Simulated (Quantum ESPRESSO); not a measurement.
# ZrRh (Pm-3m) in Quantum ESPRESSO: single point with PBE

Aim: the single point of ZrRh with PBE.

All numbers are computed with Quantum ESPRESSO 7.5; they aren't measurements. Logs are shortened: lines on timing, memory, paths and dates and some standing lists are left out, and cuts for length are marked.

## Step 1: The crystal as given

It takes space group Pm-3m (No. 221, cubic). Conventional cell: a = 3.283 Å, b = 3.283 Å, c = 3.283 Å, α = 90.00°, β = 90.00°, γ = 90.00°. Rh (site symmetry m-3m) has 8 Zr at 2.84 Å as nearest neighbours. Around Zr (site symmetry m-3m) lie 8 Rh at 2.84 Å.

The cell comes from a database or a generator and needn't be the stable form of this composition.

## Step 2: Single point, PBE

File run.py:

```python
import numpy as np
from ase.calculators.espresso import Espresso, EspressoProfile
from ase.io import read

atoms = read('ZrRh.cif')

input_data = {
    'control': {'calculation': 'scf', 'prefix': 'pwscf', 'outdir': './tmp', 'tprnfor': True, 'tstress': True, 'disk_io': 'nowf'},
    'system': {'ecutwfc': 60.0, 'ecutrho': 440.0, 'nbnd': 22, 'occupations': 'smearing', 'smearing': 'fd', 'degauss': 0.00367493},
    'electrons': {'conv_thr': 4e-10, 'electron_maxstep': 120, 'mixing_beta': 0.5},
}
pseudopotentials = {'Rh': 'Rh_ONCV_PBE-1.0.oncvpsp.upf', 'Zr': 'Zr_pbe_v1.uspp.F.UPF'}
profile = EspressoProfile(command='pw.x', pseudo_dir='pseudo')
dft = Espresso(profile=profile, input_data=input_data, pseudopotentials=pseudopotentials, kpts=(8, 8, 8), koffset=(0, 0, 0))
atoms.calc = dft

print(f'energy {atoms.get_potential_energy():.8f} eV')
print('forces (eV/A)')
print(np.round(atoms.get_forces(), 6))
print('stress (eV/A^3, Voigt)')
print(np.round(atoms.get_stress(), 8))
print(f'Fermi level {dft.get_fermi_level():.4f} eV')
```

File ZrRh.cif:

```cif
data_ZrRh
_cell_length_a 3.28272273
_cell_length_b 3.28272273
_cell_length_c 3.28272273
_cell_angle_alpha 90.00000000
_cell_angle_beta 90.00000000
_cell_angle_gamma 90.00000000
_space_group_name_H-M_alt 'P1'
_space_group_name_Hall 'P 1'
_space_group_IT_number 1
loop_
_space_group_symop_operation_xyz
'x,y,z'
loop_
_atom_site_label
_atom_site_type_symbol
_atom_site_symmetry_multiplicity
_atom_site_Wyckoff_symbol
_atom_site_fract_x
_atom_site_fract_y
_atom_site_fract_z
_atom_site_occupancy
Rh1 Rh 1 a 0.0000000000 0.0000000000 0.0000000000 1
Zr1 Zr 1 a 0.5000000000 0.5000000000 0.5000000000 1
```

Potentials or basis: SSSP 1.3 efficiency PBE.

Started as:

```console
> OMP_NUM_THREADS=1 python run.py
```

Standard output:

```text
energy -4302.05408236 eV
forces (eV/A)
[[0. 0. 0.]
 [0. 0. 0.]]
stress (eV/A^3, Voigt)
[-0.006978 -0.006978 -0.006978 -0.       -0.       -0.      ]
Fermi level 18.7626 eV
```

espresso.pwi:

```text
&CONTROL
   calculation      = 'scf'
   tstress          = .true.
   tprnfor          = .true.
   outdir           = './tmp'
   prefix           = 'pwscf'
   disk_io          = 'nowf'
   pseudo_dir       = 'pseudo'
/
&SYSTEM
   nbnd             = 22
   ecutwfc          = 60.0
   ecutrho          = 440.0
   occupations      = 'smearing'
   degauss          = 0.00367493
   smearing         = 'fd'
   ntyp             = 2
   nat              = 2
   ibrav            = 0
/
&ELECTRONS
   electron_maxstep = 120
   conv_thr         = 4e-10
   mixing_beta      = 0.5
/
&IONS
/
&CELL
/
&FCP
/
&RISM
/
ATOMIC_SPECIES
Rh 102.9055 Rh_ONCV_PBE-1.0.oncvpsp.upf
Zr 91.224 Zr_pbe_v1.uspp.F.UPF

K_POINTS automatic
8 8 8  0 0 0

CELL_PARAMETERS angstrom
3.28272273000000 0.00000000000000 0.00000000000000
0.00000000000000 3.28272273000000 0.00000000000000
0.00000000000000 0.00000000000000 3.28272273000000

ATOMIC_POSITIONS angstrom
Rh 0.0000000000 0.0000000000 0.0000000000  
Zr 1.6413613650 1.6413613650 1.6413613650
```

espresso.pwo:

```text
This program is part of the open-source Quantum ESPRESSO suite
     for quantum simulation of materials; please cite
         "P. Giannozzi et al., J. Phys.:Condens. Matter 21 395502 (2009);
         "P. Giannozzi et al., J. Phys.:Condens. Matter 29 465901 (2017);
         "P. Giannozzi et al., J. Chem. Phys. 152 154105 (2020);
     in publications or presentations arising from this work. More details at

Warning: card &CELL ignored
Warning: card &FCP ignored
Warning: card &RISM ignored

     Message from routine setup:
     using ibrav=0 with symmetry is DISCOURAGED, use correct ibrav instead

     G-vector sticks info
     --------------------
     sticks:   dense  smooth     PW     G-vecs:    dense   smooth      PW
     Sum        1353     741    225                37193    14939    2553

     Using Slab Decomposition

     bravais-lattice index     =            0
     lattice parameter (alat)  =       6.2034  a.u.
     unit-cell volume          =     238.7257 (a.u.)^3
     number of atoms/cell      =            2
     number of atomic types    =            2
     number of electrons       =        29.00
     number of Kohn-Sham states=           22
     kinetic-energy cutoff     =      60.0000  Ry
     charge density cutoff     =     440.0000  Ry
     scf convergence threshold =      4.0E-10
     mixing beta               =       0.5000
     number of iterations used =            8  plain     mixing
     Exchange-correlation= SLA  PW   PBE  PBE
                           (   1   4   3   4   0   0   0)

     celldm(1)=   6.203447  celldm(2)=   0.000000  celldm(3)=   0.000000
     celldm(4)=   0.000000  celldm(5)=   0.000000  celldm(6)=   0.000000

     crystal axes: (cart. coord. in units of alat)
               a(1) = (   1.000000   0.000000   0.000000 )
               a(2) = (   0.000000   1.000000   0.000000 )
               a(3) = (   0.000000   0.000000   1.000000 )

[... 41 lines left out ...]
         2        Zr     tau(   2) = (   0.5000000   0.5000000   0.5000000  )

     number of k points=    35  Fermi-Dirac smearing, width (Ry)=  0.0037
                       cart. coord. in units 2pi/alat
        k(    1) = (   0.0000000   0.0000000   0.0000000), wk =   0.0039062
        k(    2) = (   0.0000000   0.0000000   0.1250000), wk =   0.0234375
        k(    3) = (   0.0000000   0.0000000   0.2500000), wk =   0.0234375
        k(    4) = (   0.0000000   0.0000000   0.3750000), wk =   0.0234375
        k(    5) = (   0.0000000   0.0000000  -0.5000000), wk =   0.0117188
        k(    6) = (   0.0000000   0.1250000   0.1250000), wk =   0.0468750
[... 27 lines left out ...]
        k(   34) = (   0.3750000  -0.5000000  -0.5000000), wk =   0.0234375
        k(   35) = (  -0.5000000  -0.5000000  -0.5000000), wk =   0.0039062

     Dense  grid:    37193 G-vectors     FFT dimensions: (  45,  45,  45)

     Smooth grid:    14939 G-vectors     FFT dimensions: (  32,  32,  32)

     Check: negative core charge=   -0.000001

     Initial potential from superposition of free atoms

     starting charge      28.9974, renormalised to      29.0000

     negative rho (up, down):  5.903E-02 0.000E+00
     Starting wfcs are   23 randomized atomic wfcs

     Self-consistent Calculation

     iteration #  1     ecut=    60.00 Ry     beta= 0.50
     Davidson diagonalization with overlap
     ethr =  1.00E-02,  avg # of iterations =  3.7

     negative rho (up, down):  6.007E-02 0.000E+00
[... 76 lines left out ...]
     iteration # 10     ecut=    60.00 Ry     beta= 0.50
     Davidson diagonalization with overlap
     ethr =  4.81E-11,  avg # of iterations =  2.0

     negative rho (up, down):  6.158E-02 0.000E+00

     End of self-consistent calculation

          k = 0.0000 0.0000 0.0000 (  1863 PWs)   bands (ev):

   -59.9283 -30.5670 -27.7978 -27.7978 -27.7978  -8.3981  -8.3981  -8.3981
    11.8259  13.7909  13.7909  16.4083  16.4083  16.4083  19.8150  19.8150
    22.8995  22.8995  22.8995  26.6872  26.6872  26.6872
[... 195 lines left out ...]
   -59.9213 -30.4666 -27.8359 -27.8359 -27.8282  -8.7494  -8.7494  -8.6879
    15.2644  15.3592  15.3592  15.8233  17.0127  17.0127  17.7805  18.1727
    22.6552  23.4605  25.0024  26.8310  26.8310  27.8954

          k =-0.5000-0.5000-0.5000 (  1856 PWs)   bands (ev):

   -59.9210 -30.4614 -27.8349 -27.8349 -27.8349  -8.7471  -8.7471  -8.7471
    15.4860  15.4860  15.4860  16.5853  16.5853  16.5853  17.7885  17.7885
    23.4835  23.4835  24.3519  27.6422  27.6422  27.6422

     the Fermi energy is    18.7626 ev

!    total energy              =    -316.19517064 Ry
     estimated scf accuracy    <          2.2E-11 Ry
     smearing contrib. (-TS)   =      -0.00061054 Ry
     internal energy E=F+TS    =    -316.19456010 Ry

     The total energy is F=E-TS. E is the sum of the following terms:
     one-electron contribution =     -81.94895869 Ry
     hartree contribution      =      56.35705490 Ry
     xc contribution           =     -39.81632594 Ry
     ewald contribution        =    -250.78633037 Ry

     convergence has been achieved in  10 iterations

     negative rho (up, down):  6.158E-02 0.000E+00

     Forces acting on atoms (cartesian axes, Ry/au):

     atom    1 type  1   force =     0.00000000    0.00000000    0.00000000
     atom    2 type  2   force =     0.00000000    0.00000000    0.00000000

     Total force =     0.000000     Total SCF correction =     0.000000

     Computing stress (Cartesian axis) and pressure

     negative rho (up, down):  6.158E-02 0.000E+00
          total   stress  (Ry/bohr**3)                   (kbar)     P=       11.18
   0.00007600   0.00000000   0.00000000           11.18        0.00        0.00
   0.00000000   0.00007600   0.00000000            0.00       11.18        0.00
   0.00000000   0.00000000   0.00007600            0.00        0.00       11.18

=------------------------------------------------------------------------------=
   JOB DONE.
=------------------------------------------------------------------------------=
```

Run time: 16 s. Hardware: 1 thread of Arm Neoverse V2, shared host; peak memory 0.17 GiB.

Results:

```
Free energy            : -4302.0545 eV
Pressure               : 1.1 GPa
Band gap on the k mesh : none (metal or under the smearing width)
```
